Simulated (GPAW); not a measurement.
SnS2 (Berndtite-2T): single point with PBE0

The system is SnS2 (Berndtite-2T).

```
CELL_PARAMETERS angstrom
3.63900 0.00000 0.00000
-1.81950 3.15147 0.00000
0.00000 0.00000 5.86800
ATOMIC_POSITIONS crystal
Sn 0.00000 0.00000 0.00000
S 0.66667 0.33333 0.75000
S 0.33333 0.66667 0.25000
```

```json
{"Program": "GPAW 26.7.0", "Task": "single point", "Functional": "PBE0", "Potentials or basis": "GPAW PAW data sets (gpaw-data 1.2.1)", "Cutoff": "450 eV", "Basis": "pw", "k mesh": "4 × 4 × 2", "Occupations": "fermi-dirac, width 0.05 eV", "Spin": "no spin polarisation", "Maxiter": "60"}
```

The largest force is 0.306 eV/Å. The band gap on the k mesh is 3.12 eV, indirect (least direct gap 3.58 eV).

Forces in eV/Å, atoms in the order of the input:
```
Sn   0.000  0.000  0.000
S    0.000  0.000  0.306
S    0.000  0.000 -0.306
```

Levels at points of the mesh, in eV from the valence-band top:
```
           k point  band 9  band 10  band 11  band 12  band 13  band 14  band 15
(0.00, 0.00, 0.00)   -0.68    -0.68    -0.34    -0.34     0.00     3.68     5.36
(0.00, 0.00, 0.50)   -2.14    -0.78    -0.78    -0.19    -0.19     4.91     5.45
(0.50, 0.50, 0.00)   -4.81    -3.04    -2.79    -1.07    -0.26     3.32     6.24
(0.50, 0.50, 0.50)   -5.33    -2.61    -1.98    -0.79    -0.65     3.12     6.44
```

It took 30 min on 1 thread of AMD EPYC 7B13 (Zen 3), on a shared host, peak memory 0.28 GiB.

Caveat: the k mesh is coarse (spacing up to 0.54 Å⁻¹), so the values aren't converged, least of all with exact exchange; exact exchange converges slowly with the k mesh, and this mesh is small; the PAW data sets were made with another functional, which shifts forces and pressure a little; spin-orbit coupling is left out, which moves the levels of the heavy elements. A k mesh can miss the band edges.
